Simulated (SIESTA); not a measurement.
NiI2:

```
I Ni
1.0
     1.94600    1.12352    6.54467
    -1.94600    1.12352    6.54467
     0.00000   -2.24705    6.54467
I Ni
2 1
Direct
  0.75000 0.75000 0.75000
  0.25000 0.25000 0.25000
  0.00000 0.00000 0.00000
```

Base run:

```yaml
Program: SIESTA 5.4.2
Functional: PBE
Potentials_or_basis: PseudoDojo 0.4 standard (PBE files)
Basis: DZP (energy shift 0.002 Ry)
Grid_cutoff: 800 Ry
Energy_shift: 0.002 Ry
k_mesh: 6 × 6 × 6
Occupations: fermi-dirac, width 0.05 eV
Spin: collinear spin, ferromagnetic start
Starting_moments: "[0.0, 0.0, 1.0] μB"
```

Its results: band gap on the k mesh 0.10 eV, indirect (least direct gap 0.40 eV); pressure 0.5 GPa; net moment 1.97 μB per cell; site moments I +0.36; Ni +1.26 μB; largest force 0.691 eV/Å.

Question: The run is repeated on the same cell with these changes: k mesh from 6 × 6 × 6 to 8 × 8 × 8. What comes out?

Answer: Band gap on the k mesh none (metal or under the smearing width); pressure 0.4 GPa; net moment 1.97 μB per cell; site moments I +0.36; Ni +1.26 μB; largest force 0.692 eV/Å.

Caveats: semicore shells carry a single zeta, which can move pressures by several GPa and volumes by a few percent; spin-orbit coupling is left out, which moves the levels of the heavy elements; the basis of atomic orbitals isn't converged, which shifts pressures, moduli and gaps; semilocal functionals often make such compounds metallic where correlation or magnetic order opens a gap, which also shifts bond lengths (some runs).

A k mesh can miss the band edges.

Wall-clock times with 3 atoms in the input: PBE single point, 3.6 min; PBE band structure, 3.8 min. They ran on one thread of Arm Neoverse V2. Each time covers all that its run computed. The hosts were shared with other jobs.
